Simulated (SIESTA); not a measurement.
TiO in SIESTA: the effect of basis

The system is TiO.

```
CELL_PARAMETERS angstrom
3.03100 0.00000 0.00000
-1.51550 2.62492 0.00000
0.00000 0.00000 3.23770
ATOMIC_POSITIONS crystal
Ti 0.66667 0.33333 0.00000
O 0.00000 0.00000 0.50000
```

Alike in all runs:

| Property | Result |
| --- | --- |
| Program | SIESTA 5.4.2 |
| Task | band structure |
| Functional | PBEsol |
| Potentials or basis | PseudoDojo 0.4 standard (PBEsol files) |
| Grid cutoff | 800 Ry |
| Energy shift | 0.003 Ry |
| k mesh | 10 × 10 × 8 |
| Occupations | fermi-dirac, width 0.05 eV |
| Spin | no spin polarisation |

```tsv
basis	pressure (GPa)
SZ	-45.3
SZP	?
DZ	-41.8
DZP	-40.1
TZP	-40.3
TZDP	-40.1
```

**Question.** What does the run with basis SZP give?

**Answer.** Pressure -39.3 GPa.

Caveats: the pressure on the cell as given is tens of GPa; the basis of atomic orbitals isn't converged, which shifts pressures, moduli and gaps; the basis has no polarisation orbitals (some runs).

Cost: 6 timed runs behind this (PBEsol band structure; inputs of 2 atoms) took 30 s to 3.2 min of wall time each (median 72 s), on one thread of Intel Xeon Platinum 8375C (Ice Lake). Launch command of the longest: `siesta TiO.fdf > TiO.out 2>&1`. The hosts were shared with other jobs.
